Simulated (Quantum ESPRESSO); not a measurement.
Runs of Quantum ESPRESSO 7.5 on GaN. The structure is cubic, space group F-43m (No. 216). Conventional cell: a = 4.507 Å, b = 4.507 Å, c = 4.507 Å, α = 90.00°, β = 90.00°, γ = 90.00°. Ga (site symmetry -43m) has 4 N at 1.95 Å as nearest neighbours. N (site symmetry -43m) is surrounded by 4 Ga at 1.95 Å. The cell is a database's computed one.

| share of exact exchange | gap on the mesh (eV) |
| --- | --- |
| 0.15 | 2.82 |
| 0.5 | (b) |
| 0.25 | 3.55 |
| 0.05 | 2.11 |
| 0.35 | 4.30 |
| 0.1 | (a) |

Alike in all rows: task single point; level PBE0; potentials or basis SG15 PBE 1.2; no spin polarisation; cell as given; k mesh 4 × 4 × 4; cutoff (eV) 1197; smearing fixed; the mesh is coarse, so values aren't converged.

**Question.** Fill in the values left out.

**Answer.** (a) 2.46; (b) 5.44.

Caveats: all runs use coarse meshes.

A k mesh can miss the band edges, and the runs leave out spin-orbit coupling on Ga.

Runs at the PBE level aren't shown here.

Timing: 5 timed runs behind this (PBE0 single point; inputs of 2 atoms) needed 53 s to 1.7 min of wall time each (median 66 s), on 2 MPI ranks of Arm Neoverse V2. Launch command of the longest: `OMP_NUM_THREADS=1 mpirun -n 2 pw.x -nk 2 -in pw.in > pw.out`. The hosts were shared with other jobs.
